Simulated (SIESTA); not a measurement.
Set up this calculation in SIESTA 5.4.2, as the native input.

```
Task                : band structure
Functional          : LDA
Potentials or basis : PseudoDojo 0.4 standard with PseudoDojo 3+ lanthanides (4f in the core) (PBE and LDA files)
Basis               : DZP (energy shift 0.003 Ry; two zetas on semicore shells)
Grid cutoff         : 800 Ry
Energy shift        : 0.003 Ry
k mesh              : 9 × 9 × 9
Occupations         : fermi-dirac, width 0.05 eV
Spin                : collinear spin, ferromagnetic start
Starting moments    : [5.0, 0.0] μB
```

Crystal: DyN.

```
Dy N
1.0
     0.00000    2.45250    2.45250
     2.45250    0.00000    2.45250
     2.45250    2.45250    0.00000
Dy N
1 1
Direct
  0.00000 0.00000 0.00000
  0.50000 0.50000 0.50000
```

These files were run (other wordings do the same):

DyN.fdf

```
SystemName                      DyN
SystemLabel                     DyN
NumberOfSpecies                 2
NumberOfAtoms                   2
%block ChemicalSpeciesLabel
  1  66 Dy
  2   7 N
%endblock ChemicalSpeciesLabel

LatticeConstant                 1.0 Ang
%block LatticeVectors
     0.0000000000     2.4525000000     2.4525000000
     2.4525000000     0.0000000000     2.4525000000
     2.4525000000     2.4525000000     0.0000000000
%endblock LatticeVectors
AtomicCoordinatesFormat         Fractional
%block AtomicCoordinatesAndAtomicSpecies
     0.0000000000     0.0000000000     0.0000000000  1  Dy
     0.5000000000     0.5000000000     0.5000000000  2  N
%endblock AtomicCoordinatesAndAtomicSpecies

%block kgrid.MonkhorstPack
    9   0   0  0.0
    0   9   0  0.0
    0   0   9  0.0
%endblock kgrid.MonkhorstPack
XC.Functional                   LDA
XC.Authors                      PW92
PAO.BasisSize                   DZP
PAO.EnergyShift                 0.003 Ry
Mesh.Cutoff                     800 Ry
Spin                            polarized
%block DM.InitSpin
    1   5.000
    2   0.000
%endblock DM.InitSpin
OccupationFunction              FD
ElectronicTemperature           0.05 eV
MaxSCFIterations                200
SCF.MustConverge                false
SCF.Mixer.Method                Pulay
SCF.Mixer.Weight                0.1
SCF.Mixer.History               10
SCF.DM.Tolerance                5.0e-05
SCF.H.Tolerance                 1.0e-03 eV
WriteForces                     true
Charge.Mulliken                 end
BandLinesScale                  ReciprocalLatticeVectors
%block BandLines
    1    0.000000   0.000000   0.000000  \Gamma
   12    0.500000   0.000000   0.500000  X
    6    0.500000   0.250000   0.750000  W
    4    0.375000   0.375000   0.750000  K
   13    0.000000   0.000000   0.000000  \Gamma
   11    0.500000   0.500000   0.500000  L
    8    0.625000   0.250000   0.625000  U
    4    0.500000   0.250000   0.750000  W
    9    0.500000   0.500000   0.500000  L
    8    0.375000   0.375000   0.750000  K
    1    0.625000   0.250000   0.625000  U
    4    0.500000   0.000000   0.500000  X
%endblock BandLines
%block SyntheticAtoms
  1
  6 6 5 5
  2.0 0.0 1.0 0.0
%endblock SyntheticAtoms
%block PAO.Basis
  Dy 5
  n=5 0 2
    3.604 0.000
  n=6 0 2
    8.721 0.000
  n=5 1 2
    4.352 0.000
  n=6 1 1
    8.721
  n=5 2 2
    8.496 0.000
%endblock PAO.Basis
```

Potentials or basis: PseudoDojo 0.4 standard with PseudoDojo 3+ lanthanides (4f in the core) (PBE and LDA files), DZP (energy shift 0.003 Ry; two zetas on semicore shells).

Launch:

```sh
$ siesta < DyN.fdf > DyN.out 2>&1
```

Results of the run:

```
Pressure               : -8.2 GPa
Band gap on the k mesh : none (metal or under the smearing width)
Net moment             : 0.00 μB per cell
```

Caveat: the magnetic or orbital state may not be the lowest; the potentials were made for another functional, which shifts forces and pressure; short orbitals over semicore shells can move pressures by several GPa; spin-orbit coupling is left out, which moves the levels of the heavy elements; the 4f electrons are frozen in the core as for a trivalent ion, so they carry no moment and show no levels; the basis of atomic orbitals isn't converged, which shifts pressures, moduli and gaps.

Run time: 110 s on 1 thread of Intel(R) Xeon(R) 6975P-C (Granite Rapids), with other jobs on the host, peak memory 0.35 GiB.
